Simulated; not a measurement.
**MnRh (P4/mmm): cone of 15 degrees at 0 of the way from Γ to X**

Level of theory: DFT, LDA, PAW with the program's default frozen-core files, scalar-relativistic.

Command: `dft run input.yaml --threads 2 --pin off --max-ram 5120MiB --backend cpu --events-out ev --progress --plain --runs-dir out`

```yaml
crystal:
  lattice:
    - [2.7789296501, 0.0, 0.0]
    - [0.0, 2.7789296501, 0.0]
    - [0.0, 0.0, 3.56]
  atoms:
    - { symbol: Mn, position: [0.0, 0.0, 0.0], spin: 3.0, spin_axis: [0.25881905, 0.0, 0.96592583] }
    - { symbol: Rh, position: [0.5, 0.5, 0.5] }
magnetization:
  noncollinear: true
  spin_spiral: { q: [0.0, 0.0, 0.0] }
  spin_locking: { lock_directions: true }
kpoints:
  mp_grid: { grid: [12, 12, 8] }
scf:
  occupations: { method: fermi_dirac, width: 0.05 }
  lower_state_search: "off"
hamiltonian:
  xc: lda
  pseudopotentials: { kind: paw }
output:
  eigenvalues: false
```

Log:

```
Warning: magnetization.spin_spiral: disabling space-group detection — beside a Hubbard shell, its report or a lock it is not worked out which of the operations that keep the spiral keep those too, and one that does not would average them into another order's, and files of the run's orbitals state none, so no spatial operation reduces the k-mesh or symmetrises the density; of a planar spiral with n …
settings of this run that can trade accuracy for cost: output.eigenvalues: false. Do not mix this run's numbers with those of runs without the same settings; the input reference describes each key
Engine: dft
Pseudopotentials: kind: paw
Pseudopotential: Mn, paw, valence charge 15, recommended cutoff 420 eV (normal), Mn.paw
Pseudopotential: Rh, paw, valence charge 17, recommended cutoff 420 eV (normal), Rh.paw
Functional definition: SPW92
  exchange = slater_x
  correlation = pw_c
Crystal: 2 atoms, lattice volume = 27.492 Å³
Basis set: ecut = 420 eV, 543 PW (Γ)
Bands: 40, of which v1, the nominal top of the filled ones, is band 32 counted from 1 (31 counted from 0)
Symmetry: 1 space group operations
k-points: 1152
Spin spiral: q = (0, 0, 0) of the reciprocal vectors; moments are told in the frame that turns with it, a site's in that at the site
Non-local potential: Mn, projectors of the file, l = 0: 3, l = 1: 2, l = 2: 3, l = 3: 1
Non-local potential: Rh, projectors of the file, l = 0: 3, l = 1: 2, l = 2: 2, l = 3: 1
PAW form: soft (Blöchl's): semilocal exchange-correlation on the pseudo side does not see the compensation charge
PAW frozen core: Mn, regenerated for the run's functional, and the local potential with it (the file was generated under x = pbe(κ = 0.804, μ = 0.2195149727645171), c = pbe(β = 0.06672455060314922))
PAW frozen core: Rh, regenerated for the run's functional, and the local potential with it (the file was generated under x = pbe(κ = 0.804, μ = 0.2195149727645171), c = pbe(β = 0.06672455060314922))
PAW one-centre angular grid: Mn, 590 points (default); XC on 64 Gauss nodes
PAW one-centre angular grid: Rh, 590 points (default); XC on 64 Gauss nodes
Initial density: superposition of atomic densities (chi_scale 0.1, normalization cell)
Starting moments: Σ|m| = 3 μB on 1 of 2 sites
Initial wavefunctions: pseudopotential atomic-orbital guess
Functional: x = slater, c = lda
SCF iter   1: F=-10095.436679 eV  HF=-10121.705554 eV  |F-HF|=2.63e1  |Δ(HF+E_count)|=         —  Δρ=2.58e-1  dr2=2.85e1  dr2_m=5.98e-1  ethr=3.10e-3  |M|=2.05e0 ∫|m|=2.26e0 μB  |m|>n=0.0e0 m-floor=0.0e0 τ_xc=4.5e-18  β_m=0.30  ⟨swp⟩=4.6  Hψ=142426  notcnv=0
preconditioner: auto → none  [metal: Δε(μ)=0.004 eV  Ē_g=4.743 eV  σ=0.050 eV  W_gap=0.02  n_scr=6 (ndim 8)  ℏωp=28.3 eV  f_vac=0.000  D(μ)=2.87/eV (n_scr^D=36)]
SCF iter   2: F=-10029.380359 eV  HF=-10133.411574 eV  |F-HF|=1.04e2  |Δ(HF+E_count)|=    1.17e1  Δρ=5.58e-1  dr2=1.10e2  dr2_m=3.04e0  ethr=3.10e-3  |M|=1.54e0 ∫|m|=1.56e0 μB  |m|>n=0.0e0 m-floor=0.0e0 τ_xc=4.9e-18  β_m=0.17  ⟨swp⟩=4.1  Hψ=132188  notcnv=0  defer=508  recentre
[...]
  site 1: m = (+0.0140, +0.0000, +0.0522) μB, |m| = 0.0540 μB  (R = 1.09 Å)
--- Magnetisation constraints (ε_frz = 1.0e-4 eV) ---
  site  kind           target                            achieved (μB)             |Δ|max (μB)  g (eV/μB)                    λ_eff  esc  ok   flags
  0     per_site_axis  ê (+0.259, +0.000, +0.966) ≥0.00  (+0.777, +0.000, +2.901)  1.63e-5      (+3.3e-5, +9.8e-7, -8.8e-6)  1.000  0    yes
Free energy (F): -10119.614861 eV
Harris-Foulkes:  -10119.614861 eV  (|F-HF|=1.54e-9)
Internal energy: -10119.591839 eV  (E = F + TS)
E sigma→0 (E₀):  -10119.603350 eV
Entropy (-TS):   -0.023022 eV (-11.511 meV/atom)
Fermi energy:    18.564760 eV
--- Per-component energies (eV) ---
  E_band       = -324.709175
  E_kinetic    = 875.220002
  E_local      = -3409.758218  (includes V_loc(G=0)·N_el)
  E_nonlocal   = 608.362698
  E_hartree    = 1298.583311
  E_xc         = -332.684322
  E_vxc        = -422.368620  (∫ρ·V_xc dr)
  E_paw        = -4706.844625  (= ΣΔE_a)
  E_vpaw       = -573.331528  (= ΣTr[D̂ρ^β])
  E_aug_tail   = 0.000746  (compensation charges beyond the density's cutoff)
  E_constr_dc  = 0.000000  (∫m·b dr)
  E_ewald      = -4453.477867
  E_core_change = 1.006435  (= ΣΔE_core)
  E_smearing   = -0.023022  (= −TS)
  E_closure    = -0.000000  (closes the sum)
  E_penalty    = 0.000000  (constraint; not in F)
  Σ components = -10119.614861   (vs F -10119.614861, Δ=0.00e0)
settings of this run that can trade accuracy for cost: output.eigenvalues: false. Do not mix this run's numbers with those of runs without the same settings; the input reference describes each key
```

Site moments (μB): Mn1 3.00, Rh2 0.05. Cell moment 3.15 μB in the turning frame.

The PAW files were made with PBE; the program remakes their cores once for the run's functional and then keeps them frozen. The runs typed with the search for lower states off end where their start leads. These are results for the start and cell typed. The real compound can order otherwise, in a larger cell, or not at all, since semilocal functionals without spin fluctuations often overstate magnetism; near a collapse of the moment, mesh and smearing move it by tens of per cent.

It took 5.7 min on 2 threads of Intel(R) Xeon(R) Platinum 8259CL CPU @ 2.50GHz (Skylake/Cascade Lake) (shared host), peak memory 2.1 GiB.
